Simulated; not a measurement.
# YN (Fm-3m): convergence with k mesh

Aim: find how far k mesh must go before the results for YN settle, at PBE. This setting moves, with any that are tied to it; all else stays.

Everything below comes from runs of the program. Logs are shortened: lines on timing, memory, paths and dates and some standing lists are left out, and cuts for length are marked.

## Step 1: Starting point

Symmetry: Fm-3m, No. 225, cubic system. Conventional cell: a = 4.877 Å, b = 4.877 Å, c = 4.877 Å, α = 90.00°, β = 90.00°, γ = 90.00°. Around Y (site symmetry m-3m) lie 6 N at 2.44 Å. Around N (site symmetry m-3m) lie 6 Y at 2.44 Å.

## Step 2: With k mesh 3 × 3 × 3

Contents of input.yaml:

```yaml
crystal:
  lattice:
    - [0.0, 2.4385, 2.4385]
    - [2.4385, 0.0, 2.4385]
    - [2.4385, 2.4385, 0.0]
  atoms:
    - { symbol: "Y", position: [0.0, 0.0, 0.0] }
    - { symbol: "N", position: [0.5, 0.5, 0.5] }
hamiltonian:
  xc: pbe
  pseudopotentials: { kind: nc }
kpoints:
  mp_grid: { grid: [3, 3, 3] }
scf:
  occupations: { method: fermi_dirac, width: 0.1 }
output:
  forces: true
  stress: true
  eigenvalues: true
```

Potentials or basis: NC.

On the command line:

```console
dft run input.yaml --threads 2 --pin off --max-ram 5632MiB --backend cpu --events-out ev --progress --plain --runs-dir out
```

Wall time 0.38 s (2 threads of Intel Xeon Platinum 8375C at 2.90GHz (Ice Lake), shared host); peak memory 0.28 GiB.

Results:

```
Free energy            : -1407.6559 eV
Pressure               : 4.8 GPa
Band gap on the k mesh : 0.56 eV, indirect (least direct gap 1.07 eV)
```

## Step 3: With k mesh 4 × 4 × 4

Changes to input.yaml since step 2:

```diff
@@ -12,3 +12,3 @@
 kpoints:
-  mp_grid: { grid: [3, 3, 3] }
+  mp_grid: { grid: [4, 4, 4] }
 scf:
```

Potentials or basis: NC.

On the command line:

```console
dft run input.yaml --threads 2 --pin off --max-ram 5632MiB --backend cpu --events-out ev --progress --plain --runs-dir out
```

Run time: 0.5 s. Hardware: 2 threads of Intel Xeon Platinum 8375C at 2.90GHz (Ice Lake), shared host; peak memory 0.28 GiB.

What came out:

```
Free energy : -1407.8102 eV
Pressure    : 3.4 GPa
```

## Step 4: With k mesh 5 × 5 × 5

Changes to input.yaml since step 3:

```diff
@@ -12,3 +12,3 @@
 kpoints:
-  mp_grid: { grid: [4, 4, 4] }
+  mp_grid: { grid: [5, 5, 5] }
 scf:
```

On the command line:

```console
dft run input.yaml --threads 2 --pin off --max-ram 5632MiB --backend cpu --events-out ev --progress --plain --runs-dir out
```

Run time: 0.6 s. Hardware: 2 threads of Intel Xeon Platinum 8375C at 2.90GHz (Ice Lake), shared host; peak memory 0.29 GiB.

Results:

- Free energy: -1407.8428 eV
- Pressure: 3.3 GPa

## Step 5: With k mesh 7 × 7 × 7

Changes to input.yaml since step 4:

```diff
@@ -12,3 +12,3 @@
 kpoints:
-  mp_grid: { grid: [5, 5, 5] }
+  mp_grid: { grid: [7, 7, 7] }
 scf:
```

On the command line:

```console
dft run input.yaml --threads 2 --pin off --max-ram 5632MiB --backend cpu --events-out ev --progress --plain --runs-dir out
```

Wall time 0.77 s (2 threads of Intel Xeon Platinum 8375C at 2.90GHz (Ice Lake), shared host); peak memory 0.31 GiB.

What came out:

| Item | Value |
| --- | --- |
| Free energy | -1407.8597 eV |
| Pressure | 3.0 GPa |
| Band gap on the k mesh | 0.28 eV, indirect (least direct gap 0.69 eV) |

## Step 6: With k mesh 8 × 8 × 8

Changes to input.yaml since step 5:

```diff
@@ -12,3 +12,3 @@
 kpoints:
-  mp_grid: { grid: [7, 7, 7] }
+  mp_grid: { grid: [8, 8, 8] }
 scf:
```

Potentials or basis: NC.

On the command line:

```console
dft run input.yaml --threads 2 --pin off --max-ram 5632MiB --backend cpu --events-out ev --progress --plain --runs-dir out
```

It took 1 s on 2 threads of Intel Xeon Platinum 8375C at 2.90GHz (Ice Lake), shared host; peak memory 0.32 GiB.

The run converged. Its results:

```
Free energy            : -1407.8617 eV
Pressure               : 3.0 GPa
Band gap on the k mesh : 0.18 eV, indirect (least direct gap 0.56 eV)
```

## Step 7: With k mesh 11 × 11 × 11

Changes to input.yaml since step 6:

```diff
@@ -12,3 +12,3 @@
 kpoints:
-  mp_grid: { grid: [8, 8, 8] }
+  mp_grid: { grid: [11, 11, 11] }
 scf:
```

On the command line:

```console
dft run input.yaml --threads 2 --pin off --max-ram 5632MiB --backend cpu --events-out ev --progress --plain --runs-dir out
```

It took 1.7 s on 2 threads of Intel Xeon Platinum 8375C at 2.90GHz (Ice Lake), shared host; peak memory 0.36 GiB.

The run converged. Its results:

| Property | Result |
| --- | --- |
| Free energy | -1407.8632 eV |
| Pressure | 3.0 GPa |
| Band gap on the k mesh | 0.22 eV, indirect (least direct gap 0.62 eV) |

## Step 8: With k mesh 13 × 13 × 13

Changes to input.yaml since step 7:

```diff
@@ -12,3 +12,3 @@
 kpoints:
-  mp_grid: { grid: [11, 11, 11] }
+  mp_grid: { grid: [13, 13, 13] }
 scf:
```

On the command line:

```console
dft run input.yaml --threads 2 --pin off --max-ram 5632MiB --backend cpu --events-out ev --progress --plain --runs-dir out
```

Wall time 2.4 s (2 threads of Intel Xeon Platinum 8375C at 2.90GHz (Ice Lake), shared host); peak memory 0.39 GiB.

Results (log left out):

```
Free energy            : -1407.8634 eV
Pressure               : 3.0 GPa
Band gap on the k mesh : 0.21 eV, indirect (least direct gap 0.60 eV)
```

## Step 9: With k mesh 15 × 15 × 15

Changes to input.yaml since step 8:

```diff
@@ -12,3 +12,3 @@
 kpoints:
-  mp_grid: { grid: [13, 13, 13] }
+  mp_grid: { grid: [15, 15, 15] }
 scf:
```

Potentials or basis: NC.

On the command line:

```console
dft run input.yaml --threads 2 --pin off --max-ram 5632MiB --backend cpu --events-out ev --progress --plain --runs-dir out
```

The program printed:

```text
Warning: RAYON_NUM_THREADS=2 ignored (pool sized by the plan → 2); use --threads N
Engine: dft, x86_64-unknown-linux-gnu
Pseudopotentials: kind: nc
Pseudopotential: Y, nc, valence charge 11, recommended cutoff 979.609905 eV (normal), Y.nc.paw
Pseudopotential: N, nc, valence charge 5, recommended cutoff 1240 eV (normal), N.nc.paw
Functional definition: PBE
  parameter kappa = 0.804
  parameter beta = 0.06672455060314922
  exchange = pbe_x(kappa = kappa, mu = beta*pi^2/3)
  correlation = pbe_c(beta = beta)
Crystal: 2 atoms, lattice volume = 29.000 Å³
Basis set: ecut = 1240 eV, 2891 PW (Γ), exchange–correlation on 80×80×80 points (8 copies of the dense FFT grid, shifted against one another)
Bands: 12, of which v1, the nominal top of the filled ones, is band 8 counted from 1 (7 counted from 0)
Symmetry: 48 space group operations
Space group: Fm-3m (ITA 225), of the structure as read, at distance tolerance 3.1e-5 Å
k-points: 120 of 3375
Non-local potential: Y, projectors of the file, l = 0: 2, l = 1: 2, l = 2: 2
Non-local potential: N, projectors of the file, l = 0: 2, l = 1: 2
Initial density: superposition of atomic densities (chi_scale 0.1, normalization cell, long waves kept (reshape's long-wave potential 0.00 eV rms))
Initial wavefunctions: pseudopotential atomic-orbital guess
Functional: x = pbe(κ = 0.804, μ = 0.2195149727645171), c = pbe(β = 0.06672455060314922)
SCF iter   1: F=—  HF=-1408.009170 eV  |F-HF|=—  |Δ(HF+E_count)|=         —  Δρ=4.88e-2  dr2=9.50e-1  ethr=3.10e-3  ⟨swp⟩=6.5  Hψ=10108  notcnv=0
preconditioner: auto → none  [insulator: Δε(μ)=0.837 eV  Ē_g=17.224 eV  σ=0.100 eV  W_gap=0.97  n_scr=8 (ndim 8)  ℏωp=25.8 eV  f_vac=0.000  D(μ)=0.00/eV (n_scr^D=0)  ε∞_Penn≈3.2]
SCF iter   2: F=—  HF=-1408.005100 eV  |F-HF|=—  |Δ(HF+E_count)|=   4.07e-3  Δρ=5.53e-2  dr2=7.82e-1  ethr=3.10e-3  ⟨swp⟩=2.5  Hψ=3425  notcnv=0
SCF iter   3: F=—  HF=-1407.862025 eV  |F-HF|=—  |Δ(HF+E_count)|=   1.43e-1  Δρ=1.48e-2  dr2=6.32e-2  ethr=3.10e-3  ⟨swp⟩=2.2  Hψ=2380  notcnv=0
SCF iter   4: F=—  HF=-1407.862992 eV  |F-HF|=—  |Δ(HF+E_count)|=   9.67e-4  Δρ=2.69e-3  dr2=1.79e-3  ethr=3.95e-4  ⟨swp⟩=2.5  Hψ=2175  notcnv=0
SCF iter   5: F=—  HF=-1407.863395 eV  |F-HF|=—  |Δ(HF+E_count)|=   4.03e-4  Δρ=3.15e-4  dr2=1.10e-5  ethr=1.12e-5  ⟨swp⟩=2.4  Hψ=1896  notcnv=0
SCF iter   6: F=—  HF=-1407.863410 eV  |F-HF|=—  |Δ(HF+E_count)|=   1.58e-5  Δρ=1.03e-4  dr2=6.93e-7  ethr=6.87e-8  ⟨swp⟩=3.3  Hψ=3029  notcnv=0
SCF iter   7: F=-1407.863411 eV  HF=-1407.863411 eV  |F-HF|=2.06e-8  |Δ(HF+E_count)|=   5.90e-7  Δρ=7.97e-6  dr2=2.84e-8  ethr=6.25e-10  ⟨swp⟩=8.2  Hψ=8849  notcnv=0
SCF 1 converged in 7 iterations: F = -1407.863411 eV  dr2 = 2.84e-8
SCF converged after 7 iterations
Free energy (F): -1407.863411 eV
Harris-Foulkes:  -1407.863411 eV  (|F-HF|=2.06e-8)
Internal energy: -1407.861905 eV  (E = F + TS)
E sigma→0 (E₀):  -1407.862658 eV
Entropy (-TS):   -0.001506 eV (-0.753 meV/atom)
Fermi energy:    12.435173 eV
--- Per-component energies (eV) ---
  E_band       = -44.710583
  E_kinetic    = 512.305496
  E_local      = -793.548519  (includes V_loc(G=0)·N_el)
  E_nonlocal   = 182.587795
  E_hartree    = 170.957634
  E_xc         = -314.994011
  E_vxc        = -287.970099  (∫ρ·V_xc dr)
  E_ewald      = -1165.170300
  E_smearing   = -0.001506  (= −TS)
  E_closure    = 0.000000  (closes the sum)
  Σ components = -1407.863411   (vs F -1407.863411, Δ=0.00e0)
--- Forces (eV/Å), atoms counted from 1 ---
  atom   1  Y     -0.00000000     0.00000000    -0.00000000
  atom   2  N      0.00000000     0.00000000     0.00000000
  max |Σ_I F_I| component: 1.79e-29 eV/Å
--- Stress (GPa, compression-positive) ---
        2.969661      -0.000000       0.000000
       -0.000000       2.969661      -0.000000
        0.000000       0.000000       2.969661
  P = ⅓ Tr σ = 2.9697 GPa (29.697 kbar)
--- Band table (eV; the first three rows and the last of 120) ---
  k-point 0: bands = ["-28.4724", "-8.1231", "-8.1231", "-8.1231", "-0.6238", "12.2827", "12.2827", "12.2827", "15.4412", "15.4412", "15.4412", "16.5293"]
  k-point 1: bands = ["-28.4671", "-8.1815", "-8.1268", "-8.1268", "-0.5438", "11.9812", "12.1197", "12.1197", "15.4818", "15.5543", "15.5543", "16.7993"]
  k-point 2: bands = ["-28.4521", "-8.3414", "-8.1374", "-8.1374", "-0.3213", "11.2795", "11.7224", "11.7224", "15.5698", "15.8684", "15.8684", "17.4786"]
  k-point 119: bands = ["-28.3093", "-8.7551", "-8.7342", "-8.5150", "0.2990", "10.0807", "10.7308", "10.7570", "16.0085", "16.6592", "19.7062", "20.2085"]
```

It took 3.4 s on 2 threads of Intel Xeon Platinum 8375C at 2.90GHz (Ice Lake), shared host; peak memory 0.42 GiB.

Results:

```
Free energy            : -1407.8634 eV
Pressure               : 3.0 GPa
Band gap on the k mesh : 0.20 eV, indirect (least direct gap 0.59 eV)
```

## Step 10: Result

```tsv
k mesh	energy less the tightest run, at zero smearing (meV/atom)	pressure (GPa)	SCF cycles	CPU time (s)	peak memory (GiB)
3 × 3 × 3	107.00	4.79	8	0.61	0.28
4 × 4 × 4	29.57	3.41	7	0.84	0.28
5 × 5 × 5	11.51	3.25	8	0.99	0.29
7 × 7 × 7	2.33	3.04	7	1.4	0.31
8 × 8 × 8	1.12	3.01	7	1.8	0.32
11 × 11 × 11	0.18	2.98	7	3.3	0.36
13 × 13 × 13	0.05	2.97	7	4.7	0.39
15 × 15 × 15	0.00	2.97	7	6.6	0.42
```

Against the tightest run, the energy stays within 1 meV/atom from 11 × 11 × 11 on; the pressure stays within 0.1 GPa from 7 × 7 × 7 on. Meshes of other sizes hit other points, so gaps and Fermi surfaces needn't settle smoothly. The tightest run that finished is the yardstick and may itself not be fully converged.

Caveats: odd divisions of the mesh miss points on the zone boundary, where band edges often lie, so the gap on the mesh can be too wide.
